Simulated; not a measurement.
The system is BaB6.

```
CELL_PARAMETERS angstrom
4.26800 0.00000 0.00000
0.00000 4.26800 0.00000
0.00000 0.00000 4.26800
ATOMIC_POSITIONS crystal
Ba 0.00000 0.00000 0.00000
B 0.50000 0.50000 0.79300
B 0.50000 0.50000 0.20700
B 0.50000 0.79300 0.50000
B 0.79300 0.50000 0.50000
B 0.50000 0.20700 0.50000
B 0.20700 0.50000 0.50000
```

| Item | Value |
| --- | --- |
| Program | unnamed code |
| Task | relaxation of cell and atoms |
| Functional | PBEsol |
| Potentials or basis | built-in PAW |
| Cutoff | 420 eV (not typed: the program's choice for these potentials) |
| k mesh | 6 × 6 × 6 |
| Occupations | fermi-dirac, width 0.05 eV |
| Spin | no spin polarisation |

At the start: volume 11.11 Å³/atom.

How do energy, volume and symmetry change on relaxing?

It ends after 6 steps and the volume is 10.90 Å³/atom (-1.9 %); space group Pm-3m (No. 221, to 0.05 Å).

The path:
```
step  energy change (eV)  largest force (eV/Å)  volume (Å³)
   1              0.0000                0.4161        77.75
   2             -0.0232                0.1882        76.41
   3             -0.0255                0.0432        76.17
   4             -0.0256                0.0059        76.25
   5             -0.0255                0.0003        76.28
   6             -0.0237                0.0002        76.28
```

Final structure:
```yaml
crystal:
  lattice:
    - [4.24110, 0.00000, 0.00000]
    - [0.00000, 4.24110, 0.00000]
    - [0.00000, 0.00000, 4.24110]
  atoms:
    - { symbol: Ba, position: [0.00000, 0.00000, 0.00000] }
    - { symbol: B, position: [0.50000, 0.50000, 0.79545] }
    - { symbol: B, position: [0.50000, 0.50000, 0.20455] }
    - { symbol: B, position: [0.50000, 0.79545, 0.50000] }
    - { symbol: B, position: [0.79545, 0.50000, 0.50000] }
    - { symbol: B, position: [0.50000, 0.20455, 0.50000] }
    - { symbol: B, position: [0.20455, 0.50000, 0.50000] }
```

Caveat: the plane-wave basis is chosen anew once the cell has moved, so the energies of steps on either side of that aren't comparable; the PAW data sets come from PBE, with cores solved anew for the run's functional, which leaves a small shift of forces and pressure.

Timing: the PBEsol cell relaxation behind this (7 atoms in its input) took 4.8 s (wall time) on 4 threads of Intel Xeon Platinum 8375C (Ice Lake), with a peak memory of 0.47 GiB. Launch command: `dft run input.yaml --threads 4 --pin off --max-ram 11264MiB --backend cpu --events-out ev --progress --plain --runs-dir out`. The host was shared, and the program was a development build.
